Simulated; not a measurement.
TiW:

```xyz
2
Lattice="1.5937 -2.2546 0.0000 1.5937 2.2546 0.0000 0.0000 0.0000 4.4681" Properties=species:S:1:pos:R:3 pbc="T T T"
W     1.5937    0.0000    2.2341
Ti    0.0000    0.0000    0.0000
```

The cell comes from a database or a generator and needn't be the stable form of this composition.

Base run:

```yaml
Program: an electronic-structure code
Functional: PBEsol
Potentials_or_basis: all-electron LAPW, scalar-relativistic
Cutoff: 281 eV
Density_cutoff: 1122 eV
Basis_error_allowed: 0.001 eV/atom
k_mesh: 10 × 10 × 6
Occupations: fermi-dirac, width 0.05 eV
Spin: no spin polarisation
```

Its results: pressure -5.2 GPa.

**Question.** After a change of settings the same cell gave: pressure -10.5 GPa. Which change was it?
A. functional from PBEsol to LDA
B. k mesh from 10 × 10 × 6 to 8 × 8 × 4
C. potentials or basis from all-electron LAPW, scalar-relativistic to all-electron LAPW, inner shells corrected to Dirac's equation
D. potentials or basis from all-electron LAPW, scalar-relativistic to all-electron PAW datasets made for the crystal

**Answer.** A.

LDA binds more tightly than PBEsol, so the same cell stands under less pressure.

Not every run made on this cell is shown here.

Wall times with 2 atoms in the input: LDA band structure, 41 s; PBEsol band structure (5 runs), 41 s to 2.3 min each. They ran on one thread of Arm Neoverse V2 or Intel Xeon at 2.5 GHz (Skylake/Cascade Lake). Each time covers all that its run computed. The hosts were shared, so the times are rough. The program was a development build.
